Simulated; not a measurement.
ZnS with Na replacing Zn: Gradients around a point defect

Defect: Na replacing Zn, cell charge -1, 24 atoms; a supercell of ZnS (space group P6_3mc) built from an entry of the Crystallography Open Database (COD), with all atoms left at the host's positions.

```cif
data_NaZn11S12
_symmetry_space_group_name_H-M 'P31m'
_symmetry_Int_Tables_number 157
_cell_length_a 6.6211
_cell_length_b 6.6211
_cell_length_c 12.5200
_cell_angle_alpha 90.000
_cell_angle_beta 90.000
_cell_angle_gamma 120.000
loop_
_atom_site_label
_atom_site_type_symbol
_atom_site_symmetry_multiplicity
_atom_site_Wyckoff_symbol
_atom_site_fract_x
_atom_site_fract_y
_atom_site_fract_z
Na Na 1 a 0.0000 0.0000 0.0000
Zn2 Zn 2 b 0.3333 0.6667 0.0000
Zn4 Zn 1 a 0.0000 0.0000 0.5000
Zn5 Zn 2 b 0.3333 0.6667 0.5000
Zn7 Zn 3 c 0.3333 0.3333 0.2500
Zn10 Zn 3 c 0.3333 0.0000 0.7500
S13 S 1 a 0.0000 0.0000 0.1875
S14 S 2 b 0.3333 0.6667 0.1875
S16 S 1 a 0.0000 0.0000 0.6875
S17 S 2 b 0.3333 0.6667 0.6875
S19 S 3 c 0.3333 0.3333 0.4375
S22 S 3 c 0.3333 0.0000 0.9375
```

One atom of each set is listed.

Method: Kohn–Sham DFT, PBE, plane waves and PAW, scalar-relativistic, 420 eV cutoff, Γ-centred 3×3×2 k-points, Fermi–Dirac smearing 0.01 eV, cell charge -1.

V_zz is the principal component of the electric field gradient with the largest magnitude, η = (V_xx − V_yy)/V_zz and C_Q = eQV_zz/h.

Moments used: Q(23Na) = 104.0 mb; Q(33S) = -69.40 mb; Q(67Zn) = 122.0 mb.

The last gradient column comes from a run on the pure host: its own cell of 8 atoms at the same lattice, PBE, 10×10×3 k-points, atoms as given. Small differences can come from the two k-meshes.

Task: What gradients do the nuclei at and around the defect feel?

Result: The run is not spin-polarised.

```json
{"site": "Na", "atoms alike": "1", "distance (Å)": "0.00", "V_zz (10²¹ V/m²)": "0.20", "η": "0.00", "C_Q (MHz)": "0.501", "V_zz (η) in the pure host": "Zn 0.18 (0.00)"}
{"site": "S22", "atoms alike": "3", "distance (Å)": "2.34", "V_zz (10²¹ V/m²)": "-9.38", "η": "0.34", "C_Q (MHz)": "15.7", "V_zz (η) in the pure host": "0.18 (0.00)"}
{"site": "S13", "atoms alike": "1", "distance (Å)": "2.35", "V_zz (10²¹ V/m²)": "-8.87", "η": "0.00", "C_Q (MHz)": "14.9", "V_zz (η) in the pure host": "0.098 (0.00)"}
{"site": "Zn2", "atoms alike": "2", "distance (Å)": "3.82", "V_zz (10²¹ V/m²)": "1.90", "η": "0.00", "C_Q (MHz)": "5.59", "V_zz (η) in the pure host": "0.18 (0.00)"}
{"site": "Zn10", "atoms alike": "3", "distance (Å)": "3.83", "V_zz (10²¹ V/m²)": "-1.55", "η": "0.11", "C_Q (MHz)": "-4.59", "V_zz (η) in the pure host": "0.007 (0.00)"}
{"site": "Zn7", "atoms alike": "3", "distance (Å)": "3.83", "V_zz (10²¹ V/m²)": "-1.04", "η": "0.57", "C_Q (MHz)": "-3.07", "V_zz (η) in the pure host": "0.007 (0.00)"}
{"site": "S16", "atoms alike": "1", "distance (Å)": "3.91", "V_zz (10²¹ V/m²)": "0.42", "η": "0.00", "C_Q (MHz)": "-0.710", "V_zz (η) in the pure host": "0.098 (0.00)"}
{"site": "S14", "atoms alike": "2", "distance (Å)": "4.49", "V_zz (10²¹ V/m²)": "-0.61", "η": "0.00", "C_Q (MHz)": "1.03", "V_zz (η) in the pure host": "0.098 (0.00)"}
{"site": "S17", "atoms alike": "2", "distance (Å)": "5.47", "V_zz (10²¹ V/m²)": "0.33", "η": "0.00", "C_Q (MHz)": "-0.549", "V_zz (η) in the pure host": "0.098 (0.00)"}
{"site": "S19", "atoms alike": "3", "distance (Å)": "5.91", "V_zz (10²¹ V/m²)": "-0.80", "η": "0.06", "C_Q (MHz)": "1.34", "V_zz (η) in the pure host": "0.18 (0.00)"}
{"site": "Zn5", "atoms alike": "2", "distance (Å)": "7.33", "V_zz (10²¹ V/m²)": "-0.32", "η": "0.00", "C_Q (MHz)": "-0.958", "V_zz (η) in the pure host": "0.18 (0.00)"}
```

The nearest sites are listed, then the nearest (where missing) and the farthest of each element: 11 of 12 sites, with |V_zz| up to 0.28 on the others.

Against the pure host, among the host's own atoms, the gradient tensor moves most on S22 at 2.34 Å, by 9.31 along its most changed direction (V_zz from 0.18 to -9.38, now along another axis); on Zn5, the farthest listed (7.33 Å), it moves by 0.51. On S22 the largest value lies along another axis than in the host, so the two V_zz can't be compared directly. On S13, S14, S19 and Zn5 the defect's part outweighs the host's, and V_zz turns sign along the same axis.

The impurity has 4 S at 2.34–2.35 Å.

The defect repeats with the cell of 24 atoms, so it feels its images. Zn2, S14, S17 and Zn5 lie about as near to a second image as to the first, so V_zz and η there (zeros too) aren't those beside a lone defect. A uniform background compensates the cell's charge. The neighbours have not yet relaxed around the defect (largest force 1.9 eV/Å), and relaxing can change the values around it severalfold.

Hardware: 1 thread of Intel Xeon Platinum 8259CL CPU @ 2.50GHz (Skylake/Cascade Lake) (x86_64; 4 cores open to the job, memory cap 3.0 GiB, no GPU), a shared host with a load of 0.3 a core. Wall time 54 s, CPU time 50 s, peak memory 0.92 GiB.
